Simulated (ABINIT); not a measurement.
# Al (Fm-3m) in ABINIT: notebook, part 2 of 2

ABINIT 10.8.3 (patched build). Earlier steps stand in the parts before.

## Step 4: Band structure, LDA-PZ

Contents of run.abi:

```
ndtset 2

pp_dirpath "./"
pseudos "Al.LDA_PW-JTH.xml"

acell 5.4112434042 5.4112434042 5.4112434042
rprim
     0.0000000000     0.7071067812     0.7071067812
     0.7071067812     0.0000000000     0.7071067812
     0.7071067812     0.7071067812     0.0000000000
ntypat 1
znucl 13
natom 1
typat 1
xred
     0.0000000000     0.0000000000     0.0000000000

ecut 544.227725 eV
pawecutdg 40.0

ixc 2

occopt 3
tsmear 0.00183747

nstep 100

iomode 3
prtwf 0
prteig 0
prtebands 0
prtden1 1

kptopt1 1
ngkpt1 11 11 11
nshiftk1 1
shiftk1 0.0 0.0 0.0
nband1 6
tolvrs1 1.0e-9

iscf2 -2
getden2 1
nband2 10
nbdbuf2 2
tolwfr2 1.0e-12
kptopt2 -9
ndivsm2 6
prteig2 1
prtvol2 -3
kptbounds2
     0.0000000000     0.0000000000     0.0000000000
     0.5000000000     0.0000000000     0.5000000000
     0.5000000000     0.2500000000     0.7500000000
     0.3750000000     0.3750000000     0.7500000000
     0.0000000000     0.0000000000     0.0000000000
     0.5000000000     0.5000000000     0.5000000000
     0.6250000000     0.2500000000     0.6250000000
     0.5000000000     0.2500000000     0.7500000000
     0.5000000000     0.5000000000     0.5000000000
     0.3750000000     0.3750000000     0.7500000000
```

Potentials or basis: JTH PAW LDA v2.0.

Launch:

```sh
$ abinit run.abi > log 2>&1
```

run.abo:

```text
.Version 10.8.3 of ABINIT
 DATASET    1 : space group Fm -3 m (#225); Bravais cF (face-center cubic)
================================================================================
 Values of the parameters that define the memory need for DATASET  1.
     intxc =       0    ionmov =       0      iscf =      17    lmnmax =       8
     lnmax =       4     mgfft =      24  mpssoang =       2    mqgrid =    3001
     natom =       1  nloc_mem =       2    nspden =       1   nspinor =       1
    nsppol =       1      nsym =      48    n1xccc =       1    ntypat =       1
    occopt =       3   xclevel =       1
       mpw =         495          nfft =       13824          nkpt =          56
 PAW method is used; the additional fine FFT grid is defined by:
   mgfftf=        32    nfftf =     32768
================================================================================
================================================================================

 DATASET    2 : space group Fm -3 m (#225); Bravais cF (face-center cubic)
================================================================================
 Values of the parameters that define the memory need for DATASET  2.
     intxc =       0    ionmov =       0      iscf =      -2    lmnmax =       8
     lnmax =       4     mgfft =      24  mpssoang =       2    mqgrid =    3001
     natom =       1  nloc_mem =       2    nspden =       1   nspinor =       1
    nsppol =       1      nsym =      48    n1xccc =       1    ntypat =       1
    occopt =       3   xclevel =       1
       mpw =         513          nfft =       13824          nkpt =         103
 PAW method is used; the additional fine FFT grid is defined by:
   mgfftf=        32    nfftf =     32768
[... 855 lines left out ...]
   0.97409    1.03115
 kpt#   4, nband= 10, wtk=  1.00000, kpt=  0.0882  0.0000  0.0882 (reduced coord)
  -0.07384    0.71393    0.71393    0.72879    0.80661    0.91317    0.91317    0.92440
   1.00700    1.03643
 kpt#   5, nband= 10, wtk=  1.00000, kpt=  0.1176  0.0000  0.1176 (reduced coord)
  -0.06585    0.68828    0.68828    0.70229    0.79189    0.87035    0.94957    0.94957
   1.04372    1.04948
 kpt#   6, nband= 10, wtk=  1.00000, kpt=  0.1471  0.0000  0.1471 (reduced coord)
  -0.05559    0.66428    0.66428    0.67641    0.77519    0.81537    0.98685    0.98685
[... 278 lines left out ...]
   0.19738    0.20416    0.45482    0.60519    0.67243    0.94562    1.01029    1.07452
   1.15911    1.18090
 kpt# 100, nband= 10, wtk=  1.00000, kpt=  0.4125  0.4125  0.6750 (reduced coord)
   0.21216    0.21931    0.40946    0.59070    0.65669    0.98712    0.99133    1.08897
   1.14729    1.23906
 kpt# 101, nband= 10, wtk=  1.00000, kpt=  0.4000  0.4000  0.7000 (reduced coord)
   0.22894    0.23628    0.36676    0.57833    0.64290    0.95907    1.03009    1.11521
   1.13686    1.28674
 kpt# 102, nband= 10, wtk=  1.00000, kpt=  0.3875  0.3875  0.7250 (reduced coord)
   0.24663    0.25437    0.32860    0.56808    0.63118    0.92488    1.07372    1.12845
   1.14051    1.31980
 kpt# 103, nband= 10, wtk=  1.00000, kpt=  0.3750  0.3750  0.7500 (reduced coord)
   0.25441    0.27376    0.30559    0.55995    0.62160    0.89120    1.11029    1.12929
   1.16112    1.34337

== END DATASET(S) ==============================================================
================================================================================

 -outvars: echo values of variables after computation  --------
            acell      5.4112434042E+00  5.4112434042E+00  5.4112434042E+00 Bohr
           etotal1    -2.1315323742E+00
            fcart1    -0.0000000000E+00 -0.0000000000E+00 -0.0000000000E+00
            rprim      0.0000000000E+00  7.0710678120E-01  7.0710678120E-01
                       7.0710678120E-01  0.0000000000E+00  7.0710678120E-01
                       7.0710678120E-01  7.0710678120E-01  0.0000000000E+00
           strten1     1.2727291317E-04  1.2727291317E-04  1.2727291317E-04
                       0.0000000000E+00  0.0000000000E+00  0.0000000000E+00
 Calculation completed.
```

Hardware: 1 thread of Arm Neoverse N1, shared host.

Results:

```
Free energy                                           : -58.0020 eV
Pressure                                              : -3.7 GPa
Band gap on the k mesh                                : none (metal or under the smearing width)
Valence electrons inside the program's atomic spheres : Al 0.75 (radii [1.0074] Å)
```

Levels at the corners of the path, in eV from the Fermi level:
```
point  band 1  band 2  band 3  band 4  band 5
    Γ  -11.08   12.53   12.53   12.53   13.77
    X   -2.90   -1.63    5.30    5.49    5.49
    W   -0.83   -0.83    0.21    0.93   15.68
    K   -1.87   -1.34   -0.47    6.45    8.13
    Γ  -11.08   12.53   12.53   12.53   13.77
    L   -4.54   -4.41   11.14   11.14   11.41
    U   -1.87   -1.34   -0.47    6.45    8.13
    W   -0.83   -0.83    0.21    0.93   15.68
    L   -4.54   -4.41   11.14   11.14   11.41
    K   -1.87   -1.34   -0.47    6.45    8.13
```

## Step 5: Equation of state, BP86+D3(BJ)

Contents of run.abi:

```
# Datasets: one volume each
ndtset 7
getwfk -1
scalecart1 3*0.9795861087
scalecart2 3*0.9864848297
scalecart3 3*0.9932883884
scalecart4 3*1.0000000000
scalecart5 3*1.0066227096
scalecart6 3*1.0131594038
scalecart7 3*1.0196128224

# Pseudopotentials
pp_dirpath "./"
pseudos "Al.GGA_PBE-JTH.xml"

# Structure
acell 5.4112434042 5.4112434042 5.4112434042
rprim
     0.0000000000     0.7071067812     0.7071067812
     0.7071067812     0.0000000000     0.7071067812
     0.7071067812     0.7071067812     0.0000000000
ntypat 1
znucl 13
natom 1
typat 1
xred
     0.0000000000     0.0000000000     0.0000000000

# Plane-wave basis
ecut 20.0
pawecutdg 40.0

# k points
kptopt 1
ngkpt 11 11 11
nshiftk 1
shiftk 0.0 0.0 0.0

# Exchange and correlation
ixc -106132
vdw_xc 7

# Bands and occupations
nband 6
occopt 3
tsmear 0.00183747

# SCF cycle
nstep 100
tolvrs 1.0e-9

# Output
iomode 3
prtwf 1
prtden 0
prteig 0
prtebands 0
```

Potentials or basis: JTH PAW PBE v2.0.

Launch:

```sh
$ abinit run.abi > log 2>&1
```

Hardware: 1 thread of Arm Neoverse N1, shared host.

Results (log left out):

```yaml
Equilibrium_volume: "15.07 Å³/atom (rough: see the caveat)"
Bulk_modulus: 96 GPa (rough)
```

Energy against volume, from the lowest point:
```
volume (Å³/atom)  energy (meV/atom)
          15.607               0.00
          15.939               8.13
          16.271              19.40
          16.603              33.47
          16.935              49.99
          17.267              68.68
          17.599              89.24
```

Caveat: pressures at fixed basis lie under the slope of the energies; the minimum lies near or beyond the end of the volumes run; the PAW data sets were made with another functional, which shifts forces and pressure a little.

## Step 6: The runs side by side

```tsv
task	level	potentials or basis	fine-grid cutoff	gap on the mesh (eV)	pressure (GPa)
equation of state	revPBE	PseudoDojo NC SR PBE v0.4.1 standard	-	-	-
band structure	HCTH407	JTH PAW PBE v2.0	1088.46 eV	none	-10.7
band structure	LDA-PZ	JTH PAW LDA v2.0	1088.46 eV	none	-3.7
equation of state	BP86+D3(BJ)	JTH PAW PBE v2.0	1088.46 eV	-	-
```

Alike in all rows: no spin polarisation; cell as given; k mesh 11 × 11 × 11; cutoff (eV) 544; smearing fermi-dirac 0.05 eV.

Caveats: pressures at fixed basis lie under the slope of the energies (some runs); the PAW data sets were made with another functional, which shifts forces and pressure a little (some runs); the potentials were made for another functional, which shifts forces and pressure (some runs); the minimum lies near or beyond the end of the volumes run (some runs).

Absolute energies hang on the potentials; compare differences alone.

## Step 7: Against experiment

Step 2. Measured bulk modulus of Al: 76.9 GPa (quoted in “The interpretation of polycrystalline coherent inelastic neutron scattering from aluminium”, 2013, pmc:3831299). This calculation gives 79 GPa (+3.1 %). The fit is for a static lattice scaled at fixed shape and fixed fractional positions.
